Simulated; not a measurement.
A run of the program:

The input input.yaml:

```yaml
crystal:
  lattice:
    - [0.0, 3.2125, 3.2125]
    - [3.2125, 0.0, 3.2125]
    - [3.2125, 3.2125, 0.0]
  atoms:
    - { symbol: Pt, position: [0.0, 0.0, 0.0] }
    - { symbol: Sn, position: [0.75, 0.75, 0.75] }
    - { symbol: Sn, position: [0.25, 0.25, 0.25] }
hamiltonian:
  xc: blyp
  pseudopotentials: { kind: paw }
kpoints:
  mp_grid: { grid: [7, 7, 7] }
  band_path:
    path:
      - [[0.0, 0.0, 0.0], [0.5, 0.0, 0.5], [0.5, 0.25, 0.75], [0.375, 0.375, 0.75], [0.0, 0.0, 0.0], [0.5, 0.5, 0.5], [0.625, 0.25, 0.625], [0.5, 0.25, 0.75], [0.5, 0.5, 0.5], [0.375, 0.375, 0.75]]
      - [[0.625, 0.25, 0.625], [0.5, 0.0, 0.5]]
    npoints: 14
scf:
  occupations: { method: fermi_dirac, width: 0.05 }
  n_extra_bands: 7
output:
  forces: true
  stress: true
  eigenvalues: true
  fatbands: false
```

Potentials or basis: built-in PAW.

Launch:

```console
$ dft run input.yaml --threads 2 --pin off --max-ram 5632MiB --backend cpu --events-out ev --progress --plain --runs-dir out
```

Hardware: 2 threads of Arm Neoverse V1 (shared host).

Q: How long does it take, and how much memory?

A: Wall time 4.5 s on 2 threads of Arm Neoverse V1, on a shared host, peak memory 0.39 GiB. Counts: scf iterations 6, plane waves 1291, k points 20, bands 30.
